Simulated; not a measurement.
The system is BaLiF3.

```
Ba F Li
1.0
     3.98858    0.00000    0.00000
     0.00000    3.98858    0.00000
     0.00000    0.00000    3.98858
Ba F Li
1 3 1
Direct
  0.00000 0.00000 0.00000
  0.50000 0.00000 0.50000
  0.50000 0.50000 0.00000
  0.00000 0.50000 0.50000
  0.50000 0.50000 0.50000
```

The cell comes from a database or a generator and needn't be the stable form of this composition.

Program: an electronic-structure code. Alike in all runs: task band structure; potentials or basis built-in PAW; no spin polarisation; cell as given.

Task: Order these runs on this cell by their band gap on the k mesh, lowest first.
A. level r2SCAN; k mesh 7 × 7 × 7; cutoff (eV) 500; smearing fermi-dirac 0.05 eV; points for each segment of the path 14
B. level PBEsol; k mesh 6 × 6 × 6; cutoff (eV) 420; smearing fixed; level pbesol; run kind scf
C. level HSE06; k mesh 6 × 6 × 6; cutoff (eV) 420; smearing fermi-dirac 0.05 eV; points for each segment of the path 4
D. level PBE0; k mesh 4 × 4 × 4; cutoff (eV) 420; smearing fixed; level pbe0; run kind scf

Result: B (6.59 eV), A (7.39 eV), C (8.74 eV), D (9.51 eV).

Caveats: spin-orbit coupling is left out, which moves the levels of the heavy elements.

A k mesh can miss the band edges.

Not every run made on this cell is shown here.

Time and hardware: 4 timed runs behind this (inputs of 5 atoms) needed 1.1 to 61 s of wall time each, on 2 threads of AMD EPYC 7R13 (Zen 3) or Intel Xeon at 2.5 GHz (Skylake/Cascade Lake), plus one NVIDIA H100 GPU for 2 of the runs. The hosts were shared with other jobs. The program was a development build.
